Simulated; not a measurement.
YN: a run of the program with trial settings.

```yaml
crystal:
  lattice:
    - [0.0, 2.647993, 2.647993]
    - [2.647993, 0.0, 2.647993]
    - [2.647993, 2.647993, 0.0]
  atoms:
    - { symbol: "Y", position: [0.0, 0.0, 0.0] }
    - { symbol: "N", position: [0.75, 0.75, 0.75] }
basis:
  ecutwfc: 420
kpoints:
  mp_grid: { grid: [2, 2, 3] }
hamiltonian:
  xc: pbe
scf:
  occupations: { method: gaussian, width: 0.1 }
output:
  forces: true
  stress: true
  eigenvalues: true
magnetization:
  noncollinear: true
  spin_orbit: true
```

Command:

```bash
dft run input.yaml --threads 1 --pin off --max-ram 1331MiB --backend cpu --events-out ev --progress --plain --runs-dir out
```

Output, shortened (HF is the Harris–Foulkes energy, dr2 the density residual in eV):

```text
Warning: crystal.symmetry: narrowed to the stabiliser of the k-point mesh — unitary ops 24 → 2, anti-unitary 24 → 2; excluded 44 operations that carry a point of the 2×2×3 mesh (shift [0, 0, 0]) off the mesh (the run samples exactly the mesh kpoints.mp_grid names, as under crystal.symmetry.detect: false, and its converged state has the mesh's symmetry, not the crystal's …
Pseudopotential: Y, paw_fr, valence charge 11, recommended cutoff 420 eV (normal)#standard-fr
Pseudopotential: N, paw_fr, valence charge 5, recommended cutoff 420 eV (normal)#standard-fr
non-collinear run that drives no moment, with spin-orbit: no starting moment large enough to seed its density (crystal.atoms[].spin), no starting occupations that ask for one, no magnetisation constraint and no magnetic field, so the semilocal B_xc is pinned to zero
Crystal: 2 atoms, lattice volume = 37.135 Å³
Basis set: ecut = 420 eV, 725 PW (Γ), exchange–correlation on 54×54×54 points (8 copies of the dense FFT grid, shifted against one another)
Bands: 24, of which v1, the nominal top of the filled ones, is band 16 counted from 1 (15 counted from 0)
Symmetry: 2 space group operations + 2 with time reversal
k-points: 6 of 12 (time reversal used)
Projection manifold: j_resolved (fully-relativistic pseudo-atomic orbitals)
Initial density: superposition of atomic densities
SCF iter   1: HF=-4236.857061 eV  Δρ=6.98e-2  dr2=3.11e0  dr2_m=0.00e0 (ungated)  |M|=0.00e0 ∫|m|=0.00e0 μB  |m|>n=0.0e0 m-floor=0.0e0 τ_xc=0.0e0
SCF iter   2: HF=-4236.235401 eV  Δρ=3.99e-2  dr2=4.21e-1  dr2_m=0.00e0 (ungated)  |M|=0.00e0 ∫|m|=0.00e0 μB  |m|>n=0.0e0 m-floor=0.0e0 τ_xc=0.0e0
SCF iter   3: HF=-4236.180187 eV  Δρ=2.10e-2  dr2=1.53e-1  dr2_m=0.00e0 (ungated)  |M|=0.00e0 ∫|m|=0.00e0 μB  |m|>n=0.0e0 m-floor=0.0e0 τ_xc=0.0e0
SCF iter   4: HF=-4236.173214 eV  Δρ=3.55e-3  dr2=2.43e-3  dr2_m=0.00e0 (ungated)  |M|=0.00e0 ∫|m|=0.00e0 μB  |m|>n=0.0e0 m-floor=0.0e0 τ_xc=0.0e0
SCF iter   5: HF=-4236.173915 eV  Δρ=5.38e-4  dr2=6.06e-5  dr2_m=0.00e0 (ungated)  |M|=0.00e0 ∫|m|=0.00e0 μB  |m|>n=0.0e0 m-floor=0.0e0 τ_xc=0.0e0
SCF iter   6: HF=-4236.173950 eV  Δρ=1.00e-4  dr2=1.49e-6  dr2_m=0.00e0 (ungated)  |M|=0.00e0 ∫|m|=0.00e0 μB  |m|>n=0.0e0 m-floor=0.0e0 τ_xc=0.0e0
SCF iter   7: F=-4236.173952 eV  HF=-4236.173952 eV  Δρ=1.19e-5  dr2=3.08e-8  dr2_m=0.00e0 (ungated)  |M|=0.00e0 ∫|m|=0.00e0 μB  |m|>n=0.0e0 m-floor=0.0e0 τ_xc=0.0e0
SCF 1 converged in 7 iterations: F = -4236.173952 eV  dr2 = 3.08e-8
SCF converged after 7 iterations
Magnetization: |M| = 0.0000 μB, M = (+0.0000, +0.0000, +0.0000) μB
Absolute magnetization: 0.0000 μB (∫|m|)
  site 0: m = (+0.0000, +0.0000, +0.0000) μB, |m| = 0.0000 μB  (R = 0.95 Å)
  site 1: m = (+0.0000, +0.0000, +0.0000) μB, |m| = 0.0000 μB  (R = 0.95 Å)
Free energy (F): -4236.173952 eV
E sigma→0 (E₀):  -4236.173952 eV
Fermi energy:    9.301681 eV
--- Forces (eV/Å), atoms counted from 1 ---
  atom   1  Y      0.36517753     0.36517753    -0.41122182
  atom   2  N     -0.36516332    -0.36516332     0.41117612
--- Stress (GPa, compression-positive) ---
       -0.687881       0.421889      -0.053302
        0.421889      -0.687881      -0.053302
       -0.053302      -0.053302      -0.677126
  P = ⅓ Tr σ = -0.6843 GPa (-6.843 kbar)
```

The inputs are trials, many of them unsound on purpose. Their numbers show the effect of the settings and aren't properties of the material.

Wall time of the runs with 2 atoms in the input: PBE single point, 1.8 s; PBE single point with spin-orbit coupling, 3.1 s. They ran on one thread (processor not recorded). The times give a sense of scale, and aren't a controlled comparison. The program was a development build.
